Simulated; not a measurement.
Method: DFT r2SCAN, scalar-relativistic, plane waves, PAW. All cells share a 500 eV cutoff and Γ-centred k meshes spaced at most 0.3 Å⁻¹ (0.19 for metals, 2π included).

These are static lattice energies at zero pressure. Only the structures computed here compete, so a lower one can exist. The k mesh leaves about 4 meV/atom of noise in metals. No run is spin-polarised.

19 distinct structures were compared, and only named types are asked about.

(1) Which is lower for B, the diamond or the alpha-gallium structure, and by how much?

(2) Which is lower for B, the diamond or the alpha-boron structure, and by how much?

(3) Which is lower for B, the alpha-boron or the alpha-gallium structure, and by how much?

Results:

(1) The alpha-gallium structure, by 691 meV/atom. It takes 6.4 Å³/atom against 8.3.

(2) The alpha-boron structure, by 996 meV/atom. It takes 7.2 Å³/atom against 8.3.

(3) The alpha-boron structure, by 305 meV/atom. It takes 7.2 Å³/atom against 6.4.

Time and hardware: 24 of the runs behind this (r2SCAN cell relaxation) took 7.1 s to 15 min of wall time each (median 53 s), on 1 to 2 threads (processor not recorded). The program was a development build.
